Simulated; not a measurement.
Take a crystal in which Ag has been replaced by Au on all its sites, with the cell rescaled by a rough guess (in some cases also distorted within its space group) and nothing relaxed:

```
Mg Au
1.0
     3.18196    0.00000    0.00000
     0.00000    3.18196    0.00000
     0.00000    0.00000    3.18196
Mg Au
1 1
Direct
  0.50000 0.50000 0.50000
  0.00000 0.00000 0.00000
```

These are results of an electronic-structure code, DFT PBEsol, scalar-relativistic, plane waves, PAW, not measurements.

Settings: cutoff 420 eV, Γ-centred mesh 14×14×14 on the computed 2-atom cell, Gaussian smearing of 0.10 eV; no spin polarisation.

(1) What pressure does the cell carry?

(2) Is it a metal on this mesh?

(3) What is its energy against the elements in their standard states?

Spin-orbit coupling is left out, which matters for the bands of heavy elements.

Results:

(1) The pressure is 7.9 GPa (positive in compression), so the cell would expand.

(2) Yes, a band crosses the Fermi level.

(3) -0.571 eV/atom at this unrelaxed geometry, with the elements in the same functional.

Timing: 3 timed runs behind this needed 0.79 to 8.7 s of wall time each, on 1 to 4 threads (processor not recorded). Among them: PBEsol single point, 8.7 s on one thread. The program was a development build.
